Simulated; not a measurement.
Runs of the program on TiClO. It takes space group Pmmn (No. 59, orthorhombic). Conventional cell: a = 3.380 Å, b = 3.790 Å, c = 8.030 Å, α = 90.00°, β = 90.00°, γ = 90.00°. Ti (site symmetry mm2) is surrounded by 2 O at 1.95 Å. Cl (site symmetry mm2) has 2 Ti at 2.32 Å as nearest neighbours. O (site symmetry mm2) is surrounded by 2 Ti at 1.95 Å.

```tsv
U	gap on the mesh (eV)	pressure (GPa)	largest force (eV/Å)
Ti d U = 8 eV	none	(c)	2.16
Ti d U = 4 eV	none	3.9	1.68
Ti d U = 1 eV	none	0.9	1.47
Ti d U = 2 eV	none	2.0	(b)
Ti d U = 5 eV	none	(a)	1.80
```

Alike in all rows: task band structure; level r2SCAN+U; potentials or basis built-in PAW; no spin polarisation; cell as given; k mesh 8 × 7 × 4; cutoff (eV) 500; smearing fermi-dirac 0.05 eV.

Q: Estimate the missing entries.

A: (a) 4.9; (b) 1.45; (c) 8.3.

Caveats: the cell's inner coordinates are idealised or old, which leaves forces on the atoms; U without spin polarisation on a metal has little footing; the PAW data sets come from PBE, with cores solved anew for the run's functional, which leaves a small shift of forces and pressure.

A gap of «none» marks a metal or a gap under the smearing width.

Run times: 5 timed runs behind this (r2SCAN+U band structure; inputs of 6 atoms) needed 45 to 56 s of wall time each (median 47 s), on 2 threads of Arm Neoverse V1. Launch command: `dft run input.yaml --threads 2 --pin off --max-ram 5632MiB --backend cpu --events-out ev --progress --plain --runs-dir out`. The hosts were shared, so the times are rough. The program was a development build.
